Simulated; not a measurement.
# Al2O3 (Pm): single point with PBE

Aim: the single point of Al2O3 with PBE.

Program: an electronic-structure code. These are calculated values, not measurements. Logs are shortened: lines on timing, memory, paths and dates and some standing lists are left out, and cuts for length are marked.

### 1 The cell of the first run

Symmetry: Pm, No. 6, monoclinic system. Conventional cell: a = 2.872 Å, b = 9.337 Å, c = 2.884 Å, α = 90.00°, β = 119.57°, γ = 90.00°. Al (site symmetry 1) has 3 O at 1.79 to 1.80 Å as nearest neighbours. O (site symmetry 1) has 3 Al at 1.79 to 1.80 Å as nearest neighbours. O (site symmetry m) has 6 Al at 2.17 to 2.18 Å as nearest neighbours.

The cell comes from a database or a generator and needn't be the stable form of this composition.

### 2 Single point, PBE (strained by -1 %)

The input, input.yaml:

```yaml
crystal:
  lattice:
    - [2.8843249483, -0.0144216247, 0.0]
    - [-1.4546519676, 2.5051094904, 0.0]
    - [0.0, 0.0, 9.33675446]
  atoms:
    - { symbol: Al, position: [0.0, 0.0, 0.85000767] }
    - { symbol: Al, position: [0.0, 0.0, 0.14999233] }
    - { symbol: O, position: [0.3333333333, 0.6666666667, 0.77768308] }
    - { symbol: O, position: [0.6666666667, 0.3333333333, 0.0] }
    - { symbol: O, position: [0.3333333333, 0.6666666667, 0.22231692] }
hamiltonian:
  xc: pbe
  pseudopotentials: { kind: paw }
kpoints:
  mp_grid: { grid: [8, 8, 3] }
scf:
  occupations: { method: fermi_dirac, width: 0.05 }
output:
  forces: true
  stress: true
  eigenvalues: true
```

Potentials or basis: built-in PAW.

Command:

```bash
dft run input.yaml --threads 2 --pin off --max-ram 5632MiB --backend cpu --events-out ev --progress --plain --runs-dir out
```

The program printed:

```text
Warning: RAYON_NUM_THREADS=2 ignored (pool sized by the plan → 2); use --threads N
Engine: dft, aarch64-unknown-linux-gnu
Pseudopotentials: kind: paw
Pseudopotential: Al, paw, valence charge 3, recommended cutoff 420 eV (normal), Al.paw
Pseudopotential: O, paw, valence charge 6, recommended cutoff 420 eV (normal), O.paw
Functional definition: PBE
  parameter kappa = 0.804
  parameter beta = 0.06672455060314922
  exchange = pbe_x(kappa = kappa, mu = beta*pi^2/3)
  correlation = pbe_c(beta = beta)
Crystal: 5 atoms, lattice volume = 67.267 Å³
Basis set: ecut = 420 eV, 1315 PW (Γ), exchange–correlation on 40×40×128 points (8 copies of the dense FFT grid, shifted against one another)
Bands: 17, of which v1, the nominal top of the filled ones, is band 12 counted from 1 (11 counted from 0)
Symmetry: 2 space group operations
Space group: Pm (ITA 6), of the structure as read, at distance tolerance 4.1e-5 Å
k-points: 68 of 192 (time reversal used)
Non-local potential: Al, projectors of the file, l = 0: 2, l = 1: 2, l = 2: 1
Non-local potential: O, projectors of the file, l = 0: 2, l = 1: 2, l = 2: 1
PAW form: soft (Blöchl's): semilocal exchange-correlation on the pseudo side does not see the compensation charge
PAW one-centre angular grid: Al, 110 points (default); XC on 64 Gauss nodes
PAW one-centre angular grid: O, 110 points (default); XC on 64 Gauss nodes
Initial density: superposition of atomic densities (neutral atoms: chi_scale 0, normalization atom), corrected by the library's trained network
Initial wavefunctions: pseudopotential atomic-orbital guess
Functional: x = pbe(κ = 0.804, μ = 0.2195149727645171), c = pbe(β = 0.06672455060314922)
SCF iter   1: F=—  HF=-2783.797060 eV  |F-HF|=—  |Δ(HF+E_count)|=         —  Δρ=2.65e-3  dr2=1.31e-2  ethr=1.77e-3  ⟨swp⟩=7.6  Hψ=8101  notcnv=0
preconditioner: auto → none  [insulator: Δε(μ)=4.854 eV  Ē_g=15.937 eV  σ=0.050 eV  W_gap=1.00  n_scr=6 (ndim 8)  ℏωp=22.2 eV  f_vac=0.286  D(μ)=0.00/eV (n_scr^D=0)  ε∞_Penn≈2.9]
SCF iter   2: F=—  HF=-2783.797372 eV  |F-HF|=—  |Δ(HF+E_count)|=   3.13e-4  Δρ=2.73e-3  dr2=5.25e-3  ethr=5.45e-5  ⟨swp⟩=3.2  Hψ=2745  notcnv=0  defer=68
SCF iter   3: F=—  HF=-2783.797198 eV  |F-HF|=—  |Δ(HF+E_count)|=   1.74e-4  Δρ=8.72e-4  dr2=4.88e-4  ethr=2.19e-5  ⟨swp⟩=2.2  Hψ=1892  notcnv=0
automatic band count: iteration 3 solves 16 bands in place of 17: the levels show a gap, and the empty bands left out lie too high to hold charge; the band table lists the bands solved (type scf.n_extra_bands for more)
SCF iter   4: F=—  HF=-2783.798571 eV  |F-HF|=—  |Δ(HF+E_count)|=   1.37e-3  Δρ=3.30e-4  dr2=6.61e-5  ethr=2.03e-6  ⟨swp⟩=3.3  Hψ=2410  notcnv=0
SCF iter   5: F=—  HF=-2783.798523 eV  |F-HF|=—  |Δ(HF+E_count)|=   4.77e-5  Δρ=6.64e-5  dr2=1.82e-6  ethr=2.75e-7  ⟨swp⟩=2.5  Hψ=2002  notcnv=0
SCF iter   6: F=—  HF=-2783.798523 eV  |F-HF|=—  |Δ(HF+E_count)|=   7.23e-8  Δρ=1.40e-5  dr2=1.51e-7  ethr=7.59e-9  ⟨swp⟩=2.6  Hψ=2097  notcnv=0
SCF iter   7: F=-2783.798523 eV  HF=-2783.798523 eV  |F-HF|=7.88e-9  |Δ(HF+E_count)|=   1.95e-8  Δρ=4.81e-6  dr2=1.27e-8  ethr=4.17e-10  ⟨swp⟩=7.1  Hψ=5575  notcnv=0
SCF 1 converged in 7 iterations: F = -2783.798523 eV  dr2 = 1.27e-8
SCF converged after 7 iterations
Free energy (F): -2783.798523 eV
Harris-Foulkes:  -2783.798523 eV  (|F-HF|=7.88e-9)
Internal energy: -2783.798523 eV  (E = F + TS)
E sigma→0 (E₀):  -2783.798523 eV
Fermi energy:    4.374267 eV
--- Per-component energies (eV) ---
  E_band       = -101.209122
  E_kinetic    = 585.795652
  E_local      = -2594.205760  (includes V_loc(G=0)·N_el)
  E_nonlocal   = 162.293960
  E_hartree    = 1103.509895
  E_xc         = -305.159853
  E_vxc        = -346.201830  (∫ρ·V_xc dr)
  E_paw        = -1410.215204  (= ΣΔE_a)
  E_vpaw       = -115.923003  (= ΣTr[D̂ρ^β])
  E_aug_tail   = 0.007549  (compensation charges beyond the density's cutoff)
  E_ewald      = -325.824761
  E_smearing   = -0.000000  (= −TS)
  E_closure    = -0.000000  (closes the sum)
  Σ components = -2783.798523   (vs F -2783.798523, Δ=0.00e0)
--- Forces (eV/Å), atoms counted from 1 ---
  atom   1  Al     0.13491747     0.00165281     0.04240115
  atom   2  Al     0.13491747     0.00165281    -0.04240115
  atom   3  O     -0.08441800    -0.00190692    -0.04316143
  atom   4  O     -0.10099939     0.00050849     0.00000000
  atom   5  O     -0.08441800    -0.00190692     0.04316143
  max |Σ_I F_I| component: 4.57e-7 eV/Å
--- Stress (GPa, compression-positive) ---
        0.069667       1.217224       0.000000
        1.217227       0.077042       0.000000
        0.000000       0.000000       0.118703
  P = ⅓ Tr σ = 0.0885 GPa (0.885 kbar)
--- Band table (eV; the first three rows and the last of 68) ---
  k-point 0: bands = ["-16.7621", "-15.7576", "-14.5802", "-3.0484", "-0.2231", "0.4008", "0.4545", "0.6231", "0.6720", "1.3701", "1.4121", "1.6664", "6.6913", "9.2996", "9.6952", "11.0353"]
  k-point 1: bands = ["-16.7620", "-15.7579", "-14.5799", "-3.0528", "-0.1974", "0.4005", "0.4544", "0.6228", "0.6717", "1.3699", "1.4121", "1.6302", "6.7971", "8.9355", "9.8527", "11.2673"]
  k-point 2: bands = ["-16.5748", "-15.6184", "-14.5135", "-2.9470", "-0.7021", "-0.0583", "-0.0131", "0.2459", "0.5336", "0.9709", "1.3355", "1.8672", "7.5332", "9.7112", "10.2139", "11.5497"]
  k-point 67: bands = ["-15.0094", "-14.6977", "-14.4221", "-4.0184", "-3.8864", "-2.4706", "-0.5430", "-0.3146", "-0.0193", "0.9493", "1.0769", "1.3254", "9.7833", "10.7683", "11.0668", "12.7274"]
```

Run time: 4.4 s. Hardware: 2 threads of Arm Neoverse V1, shared host; peak memory 0.37 GiB.

Results:

```
Free energy            : -2783.7985 eV
Pressure               : 0.1 GPa
Largest force          : 0.141 eV/Å
Band gap on the k mesh : 4.79 eV, indirect (least direct gap 5.02 eV)
```

Forces in eV/Å, atoms in the order of the input:
```
Al   0.135  0.002  0.042
Al   0.135  0.002 -0.042
O   -0.084 -0.002 -0.043
O   -0.101  0.001  0.000
O   -0.084 -0.002  0.043
```

Stress tensor (GPa, compression positive):
```
0.07 1.22 0.00
1.22 0.08 0.00
0.00 0.00 0.12
```

Caveat: odd divisions of the mesh miss points on the zone boundary, where band edges often lie, so the gap on the mesh can be too wide; the pressure holds a Pulay correction of +0.5 GPa for the finite cutoff. A k mesh can miss the band edges.
